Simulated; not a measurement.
**Ga₃Se: what symmetry allows forces and stress to be**

```xyz
4
Lattice="4.3194 -0.0039 0.0886 -0.0039 4.2123 0.0039 0.0886 0.0039 4.3194" Properties=species:S:1:pos:R:3 pbc="T T T"
Ga   -0.0090    1.9954    2.1455
Ga    2.2203    0.0000    2.2203
Ga    2.1416    2.2169   -0.0051
Se    0.0514    0.0000    0.0514
```

These are results of DFT PBE, scalar-relativistic, plane waves, PAW, not measurements.

Cutoff 420 eV; k points 8×10×8 on the computed 4-atom cell (Γ-centred); Gaussian smearing, width 0.10 eV; no spin polarisation.

This distorted cell has space group C2, with 2 operations.

Task: Without a calculation: in which directions can each atom feel a force?

Result: A force must be left unchanged by every operation that keeps its atom in place, so it lies in the space that those operations leave fixed. Atoms that the group maps onto each other feel forces of one size.
| atom | site symmetry | operations at the site | equivalent to atom | allowed force (Cartesian) |
| --- | --- | --- | --- | --- |
| Ga1 | 1 | 1 | 1 | any direction |
| Ga2 | 2 | 2 | 2 | along (0.71, 0.00, 0.71) |
| Ga3 | 1 | 1 | 1 | any direction |
| Se4 | 2 | 2 | 4 | along (0.71, 0.00, 0.71) |

That leaves 5 independent force components of 12, tied by 1 condition that the forces sum to zero, so 4 remain. A relaxation in this cell that keeps the symmetry moves the atoms in these directions alone.

Task: And the stress tensor?

Result: It must be invariant under the point group, which leaves 4 independent components: xx = zz. Further linear relations between components hold in this frame.

Task: Do the computed values obey this?

Result: Yes. Forces (eV/Å):
```
Ga1  0.078  0.136  0.009
Ga2 -0.061  0.000 -0.061
Ga3  0.009 -0.136  0.078
Se4 -0.026  0.000 -0.026
```

Stress (GPa, compression positive, xx yy zz yz xz xy): 4.28 4.34 4.28 0.07 -0.35 -0.07. The program imposes the same operations on density, forces and stress, so this confirms the analysis and is no independent test of the calculation.

Spin polarisation was left out, and a magnetic state may lie lower.

Time and hardware: the PBE single point behind this (4 atoms in its input) took 77 s of wall time on one thread (processor not recorded). The program was a development build.
